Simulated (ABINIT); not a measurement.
CsI:

```
Cs I
1.0
     4.56670    0.00000    0.00000
     0.00000    4.56670    0.00000
     0.00000    0.00000    4.56670
Cs I
1 1
Direct
  0.00000 0.00000 0.00000
  0.50000 0.50000 0.50000
```

Base run:

| Quantity | Value |
| --- | --- |
| Program | ABINIT 10.8.3 (patched build) |
| Functional | PBE |
| Potentials or basis | JTH PAW PBE v2.0 |
| Cutoff | 544 eV |
| k mesh | 6 × 6 × 6 |
| Occupations | fermi-dirac, width 0.05 eV |
| Spin | no spin polarisation |

Its results: band gap on the k mesh 3.88 eV, indirect (least direct gap 3.96 eV); pressure 0.7 GPa.

Question: The run is repeated on the same cell with these changes: functional from PBE to revPBE. What comes out?

Answer: Band gap on the k mesh 4.10 eV, indirect (least direct gap 4.19 eV); pressure 1.7 GPa.

revPBE binds less tightly than PBE, so the same cell stands under more pressure.

Caveats: spin-orbit coupling is left out, which moves the levels of the heavy elements; the PAW data sets were made with another functional, which shifts forces and pressure a little (some runs).

Wall time of the runs with 2 atoms in the input: revPBE band structure, 36 s; PBE band structure, 44 s. They ran on one thread of Arm Neoverse V1. Launch command: `abinit run.abi > log 2>&1`. This isn't a like-for-like benchmark. The hosts were shared with other jobs, which can slow a run.
